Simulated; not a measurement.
## TlBiS2, a database entry at a rescaled volume

```
CELL_PARAMETERS angstrom
2.04712 3.54571 0.00000
-2.04712 3.54571 0.00000
0.00000 -2.36381 7.27315
ATOMIC_POSITIONS crystal
Tl 0.50000 0.50000 0.50000
Bi 0.00000 0.00000 0.00000
S 0.26240 0.26240 0.78720
S 0.73760 0.73760 0.21280
```

Level: PBEsol, no spin polarisation; 420 eV; 7×7×7 Γ-centred mesh; gaussian occupations (width 0.1196 eV); the program, fixed geometry.

Task: What is the band gap?

Result: The gap is 0.24 eV, direct at the points sampled. A semilocal functional usually gives too small a gap.

Task: Describe some of the short contacts.

Result: Bi–S at 2.83 Å: least valence density 0.31 e/Å³ and ELF 0.36 there. Tl–S at 3.15 Å: least valence density 0.15 e/Å³ and ELF 0.16 there, a closed-shell (ionic or weak) contact. These are pseudo-fields; inside the PAW spheres they differ from the all-electron ones.

Task: Where is the largest force?

Result: The largest is on S3 (and as large on other atoms): 0.11 eV/Å, components (0.00, 0.00, -0.11). It makes 123° with the line to a nearest neighbour, Bi2 at 2.83 Å.

Task: What is the character of the valence top and the conduction bottom?

Result: Within 0.7 eV of the edges, the states project mainly on S p (63 %) and Tl s (16 %) below the gap and on Bi p (34 %), Tl p (29 %) and S s (15 %) above it.

Task: Give the Bader charges.

Result: Bader charges in e: Tl +0.56, Bi +1.24, S -0.90. In the mean Bi gives up most and S takes most.

Origin: a database entry at a rescaled volume. Caveats: no spin-orbit coupling, which can shift this gap by tenths of an eV; the gap is not wide against the smearing.

Timing: the run behind this (4 atoms in its input) took 57 s of wall time on one thread (processor not recorded). The program was a development build.
